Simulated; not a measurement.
All-electron card of Cu3Pd

```yaml
crystal:
  lattice:
    - [3.69700, 0.00000, 0.00000]
    - [0.00000, 3.69700, 0.00000]
    - [0.00000, 0.00000, 3.65900]
  atoms:
    - { symbol: Cu, position: [0.00000, 0.50000, 0.50000] }
    - { symbol: Cu, position: [0.50000, 0.00000, 0.50000] }
    - { symbol: Cu, position: [0.50000, 0.50000, 0.00000] }
    - { symbol: Pd, position: [0.00000, 0.00000, 0.00000] }
```

Atom numbers follow the list: Cu1, Cu2, Cu3, Pd4.

The cell is COD entry 1525112, as deposited and not checked against the literature; nothing was relaxed.

Spin polarisation is left out, and whether a magnetic state lies lower isn't shown here.

Levels of theory: DFT, PBE, all-electron LAPW, scalar-relativistic; DFT, PBE, PAW with the program's default frozen-core files, scalar-relativistic.

For LAPW: a Γ-centred 9×9×9 k mesh, Fermi–Dirac smearing of 0.08 eV, basis error target 0.5 meV/atom, no spin polarisation. PAW takes a cutoff of 420 eV at this cell. The runs share mesh, smearing and spin set-up. Values come from LAPW unless marked.

```json
{"Pressure at this cell": "4.72 GPa", "Band gap": "none: with an odd electron count and no spin polarisation the bands can't all be full, a metal in this set-up (spin order or a larger cell could open a gap)", "Stress xx, yy, zz (compression positive)": "4.53, 4.53, 5.10 GPa", "Density of states at the Fermi level (0.2 eV bin)": "1.94 states/eV per cell", "Löwdin charges (with 0.71 e of the cell spilling out of the atomic basis, so their sizes and signs hang on that basis)": "Cu1 0.08, Cu3 0.08, Pd4 0.48 e", "Bader charges (from the PAW run)": "Cu1 +0.12, Cu3 +0.12, Pd4 -0.37 e", "Volume per atom": "12.50 Å³"}
```

Time and hardware: of two timed runs behind this (inputs of 4 atoms), the shorter took 60 s of wall time and the longer 2.1 min, on one thread (processor not recorded). The program was a development build.
